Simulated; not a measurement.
Task: a band structure of LaPt5, space group P6/mmm, with the program's Python interface. Give the script and its output. Settings: the functional of the input, PAW, cutoff 490 eV, 6×6×7 k-points, cold smearing of 0.05 eV.

```
CELL_PARAMETERS angstrom
5.38600 0.00000 0.00000
-2.69300 4.66441 0.00000
0.00000 0.00000 4.37600
ATOMIC_POSITIONS crystal
La 0.00000 0.00000 0.00000
Pt 0.33333 0.66667 0.00000
Pt 0.66667 0.33333 0.00000
Pt 0.50000 0.00000 0.50000
Pt 0.50000 0.50000 0.50000
Pt 0.00000 0.50000 0.50000
```

The script, `lapt5_bands.py`:
```python
# -*- coding: utf-8 -*-
import warnings

import dft as az
import numpy as np


def main():
    warnings.simplefilter('ignore', az.DeckWarning)

    vectors = np.array([
        [5.386, 0.0, 0.0],
        [-2.693, 4.66441, 0.0],
        [0.0, 0.0, 4.376],
    ])
    xtal = (
        az.Lattice.of(vectors)
        .atom('La', (0.0, 0.0, 0.0))
        .atom('Pt', (1 / 3, 2 / 3, 0.0))
        .atom('Pt', (2 / 3, 1 / 3, 0.0))
        .atom('Pt', (0.5, 0.0, 0.5))
        .atom('Pt', (0.5, 0.5, 0.5))
        .atom('Pt', (0.0, 0.5, 0.5))
    )

    path = [
        ('G', (0.0, 0.0, 0.0)),
        ('M', (0.5, 0.0, 0.0)),
        ('K', (0.33333, 0.33333, 0.0)),
        ('G', (0.0, 0.0, 0.0)),
        ('A', (0.0, 0.0, 0.5)),
    ]
    calc = (
        xtal.calculation()
        .initial_density(normalization='atom')
        .kpoints(density=4.3)
        .occupations('cold', width=0.05)
        .accuracy('medium')
        .mixing('broyden')
        .basis(18 * az.Ha)
        .functional(exchange='pbe', correlation='pbe')
        .band_structure([point for _, point in path], intervals=6)
        .scf(extra_bands=6)
        .bader_charges()
        .band_table()
    )
    done = calc.run(threads=1, backend='cpu')
    summary = done.report

    energy = summary['free_energy_ev']
    print('LaPt5: {:.6f} eV = {:.6f} Ry = {:.6f} Ha'.format(energy, energy / 13.605693, energy / 27.211386))
    print('Fermi level {:.4f} eV, {} k-points, {} symmetry operations'.format(summary['fermi_energy_ev'], summary['n_kpoints'], summary['n_symmetry_ops']))

    charges = done.bader_charges()
    for atom in charges.atoms:
        print(f'Bader charge {atom.symbol:2s} {atom.partial_charge_e:+.3f} e')

    fermi = summary['fermi_energy_ev']
    print('levels less the Fermi level (eV) at the first k-points')
    for k, levels in list(zip(summary['kpoints_frac'], summary['eigenvalues_ev']))[:3]:
        print('k = ({:.3f}, {:.3f}, {:.3f})'.format(*k))
        print('   ', ' '.join(f'{e - fermi:.3f}' for e in levels))

    bands = done.band_structure()
    fermi = bands.fermi_energy_ev
    for spin, channel in enumerate(bands.channels):
        print('channel', spin, '- computed levels within 6 eV of the Fermi level')
        for i, (label, _) in enumerate(path):
            levels = channel.eigenvalues_ev[i * 6] - fermi
            print(f'  {label:3s}', ' '.join(f'{e:7.3f}' for e in levels if abs(e) < 6))


if __name__ == '__main__':
    main()
```

```console
$ python lapt5_bands.py
LaPt5: -68869.607136 eV = -5061.822807 Ry = -2530.911404 Ha
Fermi level 19.6681 eV, 28 k-points, 24 symmetry operations
Bader charge La +1.705 e
Bader charge Pt -0.377 e
Bader charge Pt -0.377 e
Bader charge Pt -0.317 e
Bader charge Pt -0.317 e
Bader charge Pt -0.317 e
levels less the Fermi level (eV) at the first k-points
k = (0.000, 0.000, 0.000)
    -98.546 -98.519 -98.519 -98.284 -98.283 -53.169 -53.041 -52.852 -52.852 -52.753 -52.753 -52.727 -52.567 -52.567 -52.490 -52.467 -52.446 -52.446 -52.381 -52.381 -32.256 -16.087 -16.087 -15.970 -9.412 -6.826 -5.601 -5.601 -5.494 -5.494 -5.453 -5.070 -4.959 -4.959 -4.264 -3.751 -3.751 -2.603 -2.599 -2.599 -2.471 -2.471 -1.746 -1.746 -1.712 -1.337 -1.337 0.053 0.491 0.491 0.626 0.956 1.815 1.815 2.054 2.054 2.477
k = (0.000, 0.000, 0.143)
    -98.546 -98.519 -98.519 -98.284 -98.283 -53.189 -53.015 -52.849 -52.849 -52.767 -52.767 -52.706 -52.566 -52.566 -52.518 -52.467 -52.431 -52.431 -52.385 -52.385 -32.254 -16.087 -16.087 -16.018 -9.188 -6.709 -6.138 -5.667 -5.667 -5.439 -5.439 -4.982 -4.982 -4.958 -3.472 -3.472 -3.345 -2.986 -2.986 -2.787 -1.979 -1.979 -1.736 -1.735 -1.735 -1.276 -1.276 -0.132 -0.132 -0.060 0.084 0.626 1.776 1.776 1.880 1.880 2.416
k = (0.000, 0.000, 0.286)
    -98.545 -98.519 -98.519 -98.285 -98.283 -53.229 -52.942 -52.842 -52.842 -52.796 -52.796 -52.664 -52.595 -52.566 -52.566 -52.467 -52.402 -52.402 -52.393 -52.393 -32.249 -16.124 -16.087 -16.087 -8.591 -6.890 -6.390 -6.028 -6.028 -4.985 -4.985 -4.827 -4.827 -4.713 -3.280 -3.280 -3.237 -3.200 -3.200 -1.995 -1.898 -1.790 -1.680 -1.680 -1.457 -1.457 -1.253 -1.253 -0.953 -0.953 0.205 0.627 1.392 1.392 1.450 1.450 2.388
channel 0 - computed levels within 6 eV of the Fermi level
  G    -5.601  -5.601  -5.494  -5.494  -5.453  -5.070  -4.959  -4.959  -4.264  -3.751  -3.751  -2.603  -2.599  -2.599  -2.471  -2.471  -1.746  -1.746  -1.712  -1.337  -1.337   0.053   0.491   0.491   0.626   0.956   1.815   1.815   2.054   2.054   2.477
  M    -5.651  -5.488  -5.358  -5.025  -4.828  -4.815  -4.809  -4.769  -4.114  -4.000  -3.860  -3.246  -3.244  -2.804  -2.376  -2.116  -2.095  -2.011  -1.966  -1.856  -1.649  -1.596  -1.461  -1.266   0.133   0.493   2.331   2.355   2.408   2.485   2.507
  K    -5.609  -5.609  -5.196  -5.196  -5.100  -4.885  -4.640  -4.508  -3.835  -3.835  -3.706  -3.463  -3.463  -2.531  -2.531  -2.318  -2.192  -2.192  -1.969  -1.737  -1.737  -1.558  -1.170  -1.170  -0.531   0.489   1.797   2.430   2.430   2.447   2.447
  G    -5.601  -5.601  -5.494  -5.494  -5.453  -5.070  -4.959  -4.959  -4.264  -3.751  -3.751  -2.603  -2.599  -2.599  -2.471  -2.471  -1.746  -1.746  -1.712  -1.337  -1.337   0.053   0.491   0.491   0.626   0.956   1.815   1.815   2.054   2.054   2.477
  A    -5.898  -4.586  -4.586  -4.579  -4.299  -4.299  -3.697  -3.553  -3.361  -3.361  -3.257  -3.257  -2.600  -2.600  -1.838  -1.599  -1.599  -0.935  -0.832  -0.832  -0.102  -0.102   0.505   0.505   0.600   0.627   0.938   0.938   2.415
```

The settings weren't tested for convergence. Spin is left out of this run. The computed bands are complete only to about 2.4 eV above the Fermi level. For a metal this k-point mesh is coarse: on a finer one energies can move by several to tens of meV an atom and pressures by half a GPa or more, differences at one mesh by less. Only differences from the Fermi energy are physical; the zero of the scale is a convention. The structure is a deposited one; some such entries were measured under pressure or heat, so a shift against it needn't be the functional's error alone. Levels are Kohn-Sham eigenvalues on this mesh, without spin-orbit coupling. The whole script took 50 s on 1 thread of Intel(R) Xeon(R) 6975P-C (Granite Rapids) (shared host), peak memory 0.53 GiB.

(A comment or docstring line of the script was reworded after the run, the code is as it ran; lines on the test bed's own set-up are left out of the output.)
